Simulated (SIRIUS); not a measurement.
PbI2 under changes of volume

One of the cells (41.788 Å³/atom); the others are scaled copies at fixed shape and fractional positions:

```
Pb I
1.0
     4.55500    0.00000    0.00000
    -2.27750    3.94475    0.00000
     0.00000    0.00000    6.97700
Pb I
1 2
Direct
  0.00000 0.00000 0.00000
  0.66667 0.33333 0.73500
  0.33333 0.66667 0.26500
```

* Program: SIRIUS 7.12.0
* Functional: PBEsol
* Potentials or basis: all-electron FP-LAPW
* Cutoff: 157 eV
* Basis: apw+lo standard
* k mesh: 7 × 7 × 4
* Occupations: fermi-dirac, width 0.05 eV
* Spin: no spin polarisation

| volume (Å³/atom) | energy over the lowest point (meV/atom) | gap on the mesh (eV) |
| --- | --- | --- |
| 39.281 | 15.41 | 2.04 |
| 40.117 | 6.76 | 2.07 |
| 40.953 | 1.92 | 2.10 |
| 41.788 | 0.00 | 2.12 |
| 42.624 | 1.19 | 2.14 |
| 43.460 | 5.03 | 2.15 |
| 44.296 | ? | ? |

Q: What does the run at 44.296 Å³/atom give?

A: Energy over the lowest point 10.74 meV/atom; gap on the mesh 2.17 eV.

Worked out: A Birch-Murnaghan fit of order 3 (a polynomial in V^(-2/3)) to the other rows has its minimum at 41.86 Å³/atom with B0 = V·E''(V) = 28 GPa and B' = 3.7 at fixed shape and positions, which overstates the stiffness. It gives 11.28 meV/atom at 44.296 Å³/atom, against the run's 10.74. 

Energies are extrapolated to zero smearing.

Caveats: spin-orbit coupling is left out, which as a rule narrows the gap of such compounds by several tenths of an eV; an odd mesh through Γ misses points on the zone boundary, where band edges often lie; this functional lacks dispersion, which binds the layers, so the pressure and a relaxed spacing across them are unreliable.

Run times: 7 timed runs behind this (PBEsol equation of state; inputs of 3 atoms) took 6.2 to 7.3 min of wall time each (median 6.8 min), on one thread of Arm Neoverse N1 or Intel Xeon at 2.5 GHz (Skylake/Cascade Lake). The hosts were shared with other jobs, which can slow a run.
